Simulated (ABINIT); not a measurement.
# Pb (Fm-3m) in ABINIT: a series of runs, part 2 of 2

ABINIT 10.8.3 (patched build). The steps go on from the part before.

**3. Equation of state, BLYP+D3**

File run.abi:

```
# Datasets: one volume each
ndtset 7
getwfk -1
scalecart1 3*0.9795861087
scalecart2 3*0.9864848297
scalecart3 3*0.9932883884
scalecart4 3*1.0000000000
scalecart5 3*1.0066227096
scalecart6 3*1.0131594038
scalecart7 3*1.0196128224

# Pseudopotentials
pp_dirpath "./"
pseudos "Pb.GGA_PBE-JTH.xml"

# Structure
acell 6.6144323282 6.6144323282 6.6144323282
rprim
     0.0000000000     0.7071067812     0.7071067812
     0.7071067812     0.0000000000     0.7071067812
     0.7071067812     0.7071067812     0.0000000000
ntypat 1
znucl 82
natom 1
typat 1
xred
     0.0000000000     0.0000000000     0.0000000000

# Plane-wave basis
ecut 462.593566 eV
pawecutdg 34.0

# k points
kptopt 1
ngkpt 9 9 9
nshiftk 1
shiftk 0.0 0.0 0.0

# Exchange and correlation
ixc -106131
vdw_xc 6

# Bands and occupations
nband 11
occopt 3
tsmear 0.05 eV

# SCF cycle
nstep 100
tolvrs 1.0e-9

# Output
iomode 3
prtwf 1
prtden 0
prteig 0
prtebands 0
enunit 2
```

Potentials or basis: JTH PAW PBE v2.0.

On the command line:

```
$ abinit run.abi > log 2>&1
```

run.abo:

```text
.Version 10.8.3 of ABINIT
 DATASET    1 : space group Fm -3 m (#225); Bravais cF (face-center cubic)
================================================================================
 Values of the parameters that define the memory need for DATASET  1.
     intxc =       0    ionmov =       0      iscf =      17    lmnmax =      18
     lnmax =       6     mgfft =      27  mpssoang =       3    mqgrid =    3001
     natom =       1  nloc_mem =       2    nspden =       1   nspinor =       1
    nsppol =       1      nsym =      48    n1xccc =       1    ntypat =       1
    occopt =       3   xclevel =       2
       mpw =         652          nfft =       19683          nkpt =          35
 PAW method is used; the additional fine FFT grid is defined by:
   mgfftf=        36    nfftf =     46656
================================================================================
================================================================================
[... 71 lines left out ...]
 DATASET    7 : space group Fm -3 m (#225); Bravais cF (face-center cubic)
================================================================================
 Values of the parameters that define the memory need for DATASET  7.
     intxc =       0    ionmov =       0      iscf =      17    lmnmax =      18
     lnmax =       6     mgfft =      27  mpssoang =       3    mqgrid =    3001
     natom =       1  nloc_mem =       2    nspden =       1   nspinor =       1
    nsppol =       1      nsym =      48    n1xccc =       1    ntypat =       1
    occopt =       3   xclevel =       2
       mpw =         745          nfft =       19683          nkpt =          35
 PAW method is used; the additional fine FFT grid is defined by:
[... 1359 lines left out ...]

 -outvars: echo values of variables after computation  --------
            acell      6.6144323282E+00  6.6144323282E+00  6.6144323282E+00 Bohr
           etotal1    -6.1111047646E+01
           etotal2    -6.1111867125E+01
           etotal3    -6.1112438432E+01
           etotal4    -6.1112886660E+01
           etotal5    -6.1113194090E+01
           etotal6    -6.1113350422E+01
           etotal7    -6.1113418819E+01
            fcart1    -0.0000000000E+00 -0.0000000000E+00 -0.0000000000E+00
            fcart2    -0.0000000000E+00 -0.0000000000E+00 -0.0000000000E+00
            fcart3    -0.0000000000E+00 -0.0000000000E+00 -0.0000000000E+00
            fcart4    -0.0000000000E+00 -0.0000000000E+00 -0.0000000000E+00
            fcart5    -0.0000000000E+00 -0.0000000000E+00 -0.0000000000E+00
            fcart6    -0.0000000000E+00 -0.0000000000E+00 -0.0000000000E+00
            fcart7    -0.0000000000E+00 -0.0000000000E+00 -0.0000000000E+00
            rprim1     0.0000000000E+00  6.9267198023E-01  6.9267198023E-01
                       6.9267198023E-01  0.0000000000E+00  6.9267198023E-01
                       6.9267198023E-01  6.9267198023E-01  0.0000000000E+00
[... 17 lines left out ...]
                       7.2097514092E-01  7.2097514092E-01  0.0000000000E+00
           strten1    -1.4194474384E-04 -1.4194474384E-04 -1.4194474384E-04
                       0.0000000000E+00  0.0000000000E+00  0.0000000000E+00
           strten2    -9.6907485532E-05 -9.6907485532E-05 -9.6907485532E-05
                       0.0000000000E+00  0.0000000000E+00  0.0000000000E+00
           strten3    -5.7403569181E-05 -5.7403569181E-05 -5.7403569181E-05
                       0.0000000000E+00  0.0000000000E+00  0.0000000000E+00
           strten4    -2.2780191778E-05 -2.2780191778E-05 -2.2780191778E-05
                       0.0000000000E+00  0.0000000000E+00  0.0000000000E+00
           strten5     8.0060418434E-06  8.0060418434E-06  8.0060418434E-06
                       0.0000000000E+00  0.0000000000E+00  0.0000000000E+00
           strten6     3.5815846349E-05  3.5815846349E-05  3.5815846349E-05
                       0.0000000000E+00  0.0000000000E+00  0.0000000000E+00
           strten7     6.0831282559E-05  6.0831282559E-05  6.0831282559E-05
                       0.0000000000E+00  0.0000000000E+00  0.0000000000E+00
 Calculation completed.
```

What came out:

| Property | Result |
| --- | --- |
| Equilibrium volume | 32.27 Å³/atom (rough: see the caveat) |
| Bulk modulus | 33 GPa (rough) |

Energy against volume, from the lowest point:
```tsv
volume (Å³/atom)	energy (meV/atom)
28.503	64.52
29.110	42.22
29.716	26.68
30.323	14.48
30.929	6.12
31.535	1.86
32.142	0.00
```

Caveat: the cutoff is too short for stress, so the log's stress isn't used; pressures at fixed basis lie under the slope of the energies; the fit is doubtful: noisy points or a state that changes with volume; the minimum lies near or beyond the end of the volumes run; the PAW data sets were made with another functional, which shifts forces and pressure a little.

**4. Band structure, revPBE**

File run.abi:

```
# Datasets: ground state, then fixed potential
ndtset 2

# Pseudopotentials
pp_dirpath "./"
pseudos "Pb.GGA_PBE-JTH.xml"

# Structure
acell 3*1.0 Angstrom
rprim
     0.0000000000     2.4750200000     2.4750200000
     2.4750200000     0.0000000000     2.4750200000
     2.4750200000     2.4750200000     0.0000000000
ntypat 1
znucl 82
natom 1
typat 1
xred
     0.0000000000     0.0000000000     0.0000000000

# Plane-wave basis
ecut 17.0
pawecutdg 34.0

# Exchange and correlation
ixc 14

# Bands and occupations
occopt 3
tsmear 0.05 eV

# SCF cycle
nstep 100

# Output
iomode 3
prtwf 0
prteig 0
prtebands 0
prtden1 1

# Dataset 1
kptopt1 1
ngkpt1 9 9 9
nshiftk1 1
shiftk1 0.0 0.0 0.0
nband1 11
tolvrs1 1.0e-9

# Dataset 2: bands along G-X-W-K-G-L-U-W-L-K
iscf2 -2
getden2 1
nband2 15
nbdbuf2 2
tolwfr2 1.0e-12
kptopt2 -9
ndivsm2 8
prteig2 1
kptbounds2
     0.0000000000     0.0000000000     0.0000000000
     0.5000000000     0.0000000000     0.5000000000
     0.5000000000     0.2500000000     0.7500000000
     0.3750000000     0.3750000000     0.7500000000
     0.0000000000     0.0000000000     0.0000000000
     0.5000000000     0.5000000000     0.5000000000
     0.6250000000     0.2500000000     0.6250000000
     0.5000000000     0.2500000000     0.7500000000
     0.5000000000     0.5000000000     0.5000000000
     0.3750000000     0.3750000000     0.7500000000
```

Potentials or basis: JTH PAW PBE v2.0.

On the command line:

```
$ abinit run.abi > log 2>&1
```

run.abo:

```text
.Version 10.8.3 of ABINIT
 DATASET    1 : space group Fm -3 m (#225); Bravais cF (face-center cubic)
================================================================================
 Values of the parameters that define the memory need for DATASET  1.
     intxc =       0    ionmov =       0      iscf =      17    lmnmax =      18
     lnmax =       6     mgfft =      27  mpssoang =       3    mqgrid =    3001
     natom =       1  nloc_mem =       2    nspden =       1   nspinor =       1
    nsppol =       1      nsym =      48    n1xccc =       1    ntypat =       1
    occopt =       3   xclevel =       2
       mpw =         696          nfft =       19683          nkpt =          35
 PAW method is used; the additional fine FFT grid is defined by:
   mgfftf=        36    nfftf =     46656
================================================================================
================================================================================

 DATASET    2 : space group Fm -3 m (#225); Bravais cF (face-center cubic)
================================================================================
 Values of the parameters that define the memory need for DATASET  2.
     intxc =       0    ionmov =       0      iscf =      -2    lmnmax =      18
[... 1178 lines left out ...]
 kpt#   4, nband= 15, wtk=  1.00000, kpt=  0.0652  0.0000  0.0652 (reduced coord)
  -0.35622   -0.35551   -0.35551   -0.35116   -0.35072   -0.15481    0.51942    0.52857
   0.52857    0.61856    0.71728    0.75377    0.75541    0.75541    0.76656
 kpt#   5, nband= 15, wtk=  1.00000, kpt=  0.0870  0.0000  0.0870 (reduced coord)
  -0.35639   -0.35518   -0.35518   -0.35135   -0.35057   -0.15168    0.50340    0.51717
   0.51717    0.61056    0.71994    0.75742    0.76731    0.77043    0.77043
 kpt#   6, nband= 15, wtk=  1.00000, kpt=  0.1087  0.0000  0.1087 (reduced coord)
  -0.35662   -0.35475   -0.35475   -0.35158   -0.35040   -0.14767    0.48596    0.50445
[... 386 lines left out ...]
  -0.35794   -0.35319   -0.35065   -0.34979   -0.34648    0.00621    0.16892    0.27132
   0.40877    0.52939    0.77037    0.79884    0.81265    0.91008    0.91341
 kpt# 136, nband= 15, wtk=  1.00000, kpt=  0.4018  0.4018  0.6964 (reduced coord)
  -0.35824   -0.35340   -0.34997   -0.34967   -0.34651    0.01159    0.17820    0.25160
   0.40113    0.52385    0.74985    0.82228    0.83128    0.90770    0.91046
 kpt# 137, nband= 15, wtk=  1.00000, kpt=  0.3929  0.3929  0.7143 (reduced coord)
  -0.35855   -0.35384   -0.34937   -0.34931   -0.34650    0.01663    0.18682    0.23535
   0.39421    0.51904    0.72969    0.84650    0.84905    0.90610    0.90694
 kpt# 138, nband= 15, wtk=  1.00000, kpt=  0.3839  0.3839  0.7321 (reduced coord)
  -0.35882   -0.35439   -0.34888   -0.34887   -0.34639    0.02082    0.19176    0.22614
   0.38811    0.51496    0.71008    0.86429    0.87114    0.90207    0.90937
 kpt# 139, nband= 15, wtk=  1.00000, kpt=  0.3750  0.3750  0.7500 (reduced coord)
  -0.35907   -0.35496   -0.34855   -0.34841   -0.34623    0.02347    0.18930    0.22837
   0.38290    0.51159    0.69112    0.87448    0.89304    0.90176    0.91732

== END DATASET(S) ==============================================================
================================================================================

 -outvars: echo values of variables after computation  --------
            acell      1.8897261259E+00  1.8897261259E+00  1.8897261259E+00 Bohr
           etotal1    -6.1152551498E+01
            fcart1    -0.0000000000E+00 -0.0000000000E+00 -0.0000000000E+00
            rprim      0.0000000000E+00  2.4750200000E+00  2.4750200000E+00
                       2.4750200000E+00  0.0000000000E+00  2.4750200000E+00
                       2.4750200000E+00  2.4750200000E+00  0.0000000000E+00
           strten1    -4.8098673089E-05 -4.8098673089E-05 -4.8098673089E-05
                       0.0000000000E+00  0.0000000000E+00  0.0000000000E+00
 Calculation completed.
```

Results:

| Item | Value |
| --- | --- |
| Free energy | -1664.0457 eV |
| Band gap on the k mesh | none (metal or under the smearing width) |
| Valence electrons inside the program's atomic spheres | Pb 11.40 (radii [1.2714] Å) |

Levels at the corners of the path, in eV from the Fermi level:
```tsv
point	band 3	band 4	band 5	band 6	band 7	band 8	band 9	band 10	band 11	band 12
Γ	-16.99	-16.85	-16.85	-11.62	7.56	7.56	7.56	9.90	11.44	12.65
X	-16.73	-16.68	-16.68	-6.58	-3.14	2.19	2.19	5.53	6.81	18.63
W	-16.93	-16.80	-16.68	-6.47	-1.23	-1.23	0.41	11.00	12.33	12.33
K	-16.78	-16.78	-16.72	-6.66	-2.15	-1.09	3.12	6.62	11.51	16.50
Γ	-16.99	-16.85	-16.85	-11.62	7.56	7.56	7.56	9.90	11.44	12.65
L	-16.98	-16.72	-16.72	-7.99	-4.08	5.72	5.72	9.37	9.61	11.37
U	-16.78	-16.78	-16.72	-6.66	-2.15	-1.09	3.12	6.62	11.51	16.50
W	-16.93	-16.80	-16.68	-6.47	-1.23	-1.23	0.41	11.00	12.33	12.33
L	-16.98	-16.72	-16.72	-7.99	-4.08	5.72	5.72	9.37	9.61	11.37
K	-16.78	-16.78	-16.72	-6.66	-2.15	-1.09	3.12	6.62	11.51	16.50
```

Caveat: the cutoff is too short for stress, so the log's stress isn't used; the PAW data sets were made with another functional, which shifts forces and pressure a little; spin-orbit coupling is left out, which moves the levels of the heavy elements.

**5. Equation of state, PBE**

File run.abi:

```
ndtset 7
getwfk -1
scalecart1 3*0.9795861087
scalecart2 3*0.9864848297
scalecart3 3*0.9932883884
scalecart4 3*1.0000000000
scalecart5 3*1.0066227096
scalecart6 3*1.0131594038
scalecart7 3*1.0196128224

pp_dirpath "./"
pseudos "Pb.GGA_PBE-JTH.xml"

acell 3*1.0
rprim
     0.0000000000     4.6771099530     4.6771099530
     4.6771099530     0.0000000000     4.6771099530
     4.6771099530     4.6771099530     0.0000000000
ntypat 1
znucl 82
natom 1
typat 1
xred
     0.0000000000     0.0000000000     0.0000000000

ecut 12.0
pawecutdg 24.0

kptopt 1
ngkpt 9 9 9
nshiftk 1
shiftk 0.0 0.0 0.0

ixc 11

nband 11
occopt 3
tsmear 0.05 eV

nstep 100
tolvrs 1.0e-9

iomode 3
prtwf 1
prtden 0
prteig 0
prtebands 0
enunit 2
```

On the command line:

```
$ abinit run.abi > log 2>&1
```

It converged, with:

| Property | Result |
| --- | --- |
| Equilibrium volume | 31.82 Å³/atom |
| Bulk modulus | 44 GPa |
| Pressure derivative of the bulk modulus | 4.2 (rough: it moves with the points fitted) |

Energy against volume, from the lowest point:
| volume (Å³/atom) | energy (meV/atom) |
| --- | --- |
| 28.503 | 56.95 |
| 29.110 | 36.78 |
| 29.716 | 21.33 |
| 30.323 | 9.76 |
| 30.929 | 3.33 |
| 31.535 | 0.42 |
| 32.142 | 0.00 |

Caveat: the cutoff is too short for stress, so the log's stress isn't used; pressures at fixed basis lie under the slope of the energies.

**6. Equation of state, LDA**

File run.abi:

```
# Datasets: one volume each
ndtset 7
getwfk -1
scalecart1 3*0.9795861087
scalecart2 3*0.9864848297
scalecart3 3*0.9932883884
scalecart4 3*1.0000000000
scalecart5 3*1.0066227096
scalecart6 3*1.0131594038
scalecart7 3*1.0196128224

# Pseudopotentials
pp_dirpath "./"
pseudos "Pb.LDA_PW-JTH_sp.xml"

# Structure
acell 6.6144323282 6.6144323282 6.6144323282
rprim
     0.0000000000     0.7071067812     0.7071067812
     0.7071067812     0.0000000000     0.7071067812
     0.7071067812     0.7071067812     0.0000000000
ntypat 1
znucl 82
natom 1
typat 1
xred
     0.0000000000     0.0000000000     0.0000000000

# Plane-wave basis
ecut 15.0
pawecutdg 30.0

# k points
kptopt 1
ngkpt 9 9 9
nshiftk 1
shiftk 0.0 0.0 0.0

# Exchange and correlation
ixc 7

# Bands and occupations
nband 6
occopt 3
tsmear 0.00183747

# SCF cycle
nstep 100
tolvrs 1.0e-9

# Output
iomode 3
prtwf 1
prtden 0
prteig 0
prtebands 0
enunit 2
```

Potentials or basis: JTH PAW LDA v2.0 sp.

On the command line:

```
$ abinit run.abi > log 2>&1
```

Results (log left out):

```yaml
Equilibrium_volume: 29.08 Å³/atom
Bulk_modulus: 56 GPa
Pressure_derivative_of_the_bulk_modulus: 5.5
```

Energy against volume, from the lowest point:
```
volume (Å³/atom)  energy (meV/atom)
          28.503               2.10
          29.110               0.00
          29.716               2.26
          30.323               8.38
          30.929              17.83
          31.535              30.18
          32.142              45.10
```

Caveat: pressures at fixed basis lie under the slope of the energies; this set keeps more shells in the core, which shifts pressures and gaps.

**7. Summary**

```tsv
task	level	potentials or basis	spin	cutoff (eV)	fine-grid cutoff	gap on the mesh (eV)	V0 of scaled cells (Å³/atom)	B0 (GPa)
band structure	SOGGA	JTH PAW PBE v2.0	SOC, no magnetisation	463	925.187 eV	none	-	-
equation of state	BLYP+D3	JTH PAW PBE v2.0	off	463	925.187 eV	-	-	-
band structure	revPBE	JTH PAW PBE v2.0	off	463	925.187 eV	none	-	-
equation of state	PBE	JTH PAW PBE v2.0	off	327	653.073 eV	-	31.82	44
equation of state	LDA	JTH PAW LDA v2.0 sp	off	408	816.342 eV	-	29.08	56
```

Alike in all rows: cell as given; k mesh 9 × 9 × 9; smearing fermi-dirac 0.05 eV.

Caveats: the PAW data sets were made with another functional, which shifts forces and pressure a little (some runs); pressures at fixed basis lie under the slope of the energies (some runs); the fit is doubtful: noisy points or a state that changes with volume (some runs); the minimum lies near or beyond the end of the volumes run (some runs); spin-orbit coupling is left out, which moves the levels of the heavy elements (some runs); this set keeps more shells in the core, which shifts pressures and gaps (some runs).

Total energies depend on the potentials used, so only differences within one code and one set of settings carry meaning.

**8. How close it comes**

Step 5. The cell as given is a measured one (30.32 Å³/atom); PBE puts the equilibrium volume +4.9 % from it, thermal expansion not counted.

Step 6. The cell as given is a measured one (30.32 Å³/atom); LDA puts the equilibrium volume -4.1 % from it, thermal expansion not counted.
